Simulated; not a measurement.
Pressure coefficients of LiBr

```yaml
crystal:
  lattice:
    - [0.00000, 2.72269, 2.72269]
    - [2.72269, 0.00000, 2.72269]
    - [2.72269, 2.72269, 0.00000]
  atoms:
    - { symbol: Li, position: [0.00000, 0.00000, 0.00000] }
    - { symbol: Br, position: [0.50000, 0.50000, 0.50000] }
```

Structure from Materials Project entry mp-23259 (possibly hypothetical), not relaxed further.

Computed with DFT, r2SCAN, all-electron LAPW, scalar-relativistic.

Sampling and basis: a Γ-centred 10×10×10 k mesh, Fermi–Dirac smearing of 0.03 eV, basis error target 0.5 meV/atom, no spin polarisation.

The cell is scaled evenly with fractional coordinates held. Semilocal gaps are too small, but their slopes carry over better.

```json
{"V/V(cell)": "0.9700", "P (GPa)": "1.52", "gap on the k mesh (eV)": "6.129"}
{"V/V(cell)": "1.0000", "P (GPa)": "0.54", "gap on the k mesh (eV)": "5.971"}
{"V/V(cell)": "1.0300", "P (GPa)": "-0.30", "gap on the k mesh (eV)": "5.825"}
{"V/V(cell)": "1.0600", "P (GPa)": "-1.01", "gap on the k mesh (eV)": "5.690"}
```

Question: From the rows at 0.9700 and 1.0300, what is the bulk modulus at the cell's volume?

Answer: B = −ΔP/Δln V = −[(-0.30) − (1.52)]/0.06002 = 30.3 GPa.

Question: What are the gap's volume deformation potential and pressure coefficient?

Answer: dEg/dln V = (5.825 − 6.129)/0.06002 = -5.07 eV, and dEg/dP = −(dEg/dln V)/B = 167 meV/GPa: pressure widens the gap.

Question: Predict the row at V/V(cell) = 0.9405. How far is a linear estimate of P off?

Answer: P = 2.66 GPa, gap 6.298 eV. The linear estimate P(cell) − B ln(V/V(cell)) = 2.40 GPa misses by 0.26 GPa, since the modulus grows under compression.

Time and hardware: 5 timed runs behind this (inputs of 2 atoms) took 5.9 to 11 s of wall time each (median 6.1 s), on one thread of Arm Neoverse V2. Launch command: `dft run input.yaml --threads 1 --pin off --max-ram 2048MiB --backend cpu --events-out ev --progress --plain --runs-dir out`. The hosts were shared, so the times are rough. The program was a development build.
